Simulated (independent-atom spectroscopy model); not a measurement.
**SrCu₂O₃: photoelectron survey**

Material: SrCu₂O₃, density 5.495 g/cm³ (from a cell in the Crystallography Open Database). Simulated survey. Each area is atoms × Dirac-Hartree-Slater cross section × dipole angular factor (unpolarised light) × TPP-2M mean free path, with flat transmission and tabulated elemental binding energies, so there are no chemical shifts. The TPP-2M gap parameter is set to 0, which shortens the paths if the solid is an insulator. Listed are full shells bound by more than 14 eV, with kinetic energy above 150 eV and area above 1 % of the strongest (a doublet is listed only if both partners pass the cuts on binding and kinetic energy, and then whole if its stronger partner passes 1 %); Auger lines and the 2s levels of N, O and F are left out, and shallow levels are bands in real solids.

Input settings:

```yaml
task: "xps"
elements: ["Sr", "Cu", "O"]
counts: [1, 2, 3]
density: 5.495   # g/cm^3
photon_energy: 1486.7   # eV
source_analyser_angle: 54.7   # deg
valence_electrons: 42
tpp_gap_parameter: 0.0   # eV
```

Conditions: photon energy 1486.7 eV, 54.7° between source and analyser.

```tsv
binding energy (eV)	assignment	relative intensity
20.1	Sr 4p3/2	3.1
21.6	Sr 4p1/2	1.6
38.9	Sr 4s	1.8
75.1	Cu 3p3/2	19.6
77.3	Cu 3p1/2	10.2
122.5	Cu 3s	11.3
134.2	Sr 3d5/2	17.2
136.0	Sr 3d3/2	11.9
270.0	Sr 3p3/2	23.5
280.3	Sr 3p1/2	12.0
358.7	Sr 3s	9.6
532.0	O 1s	39.0
932.7	Cu 2p3/2	100.0
952.3	Cu 2p1/2	50.4
1096.7	Cu 2s	26.6
```

Problem. How do the shares of the listed intensity compare with the atomic fractions?

Solution. Cu: 64.5 % of the intensity, 33.3 % of the atoms; Sr: 23.9 % of the intensity, 16.7 % of the atoms; O: 11.5 % of the intensity, 50.0 % of the atoms. Subshell cross sections and mean free paths differ from peak to peak.
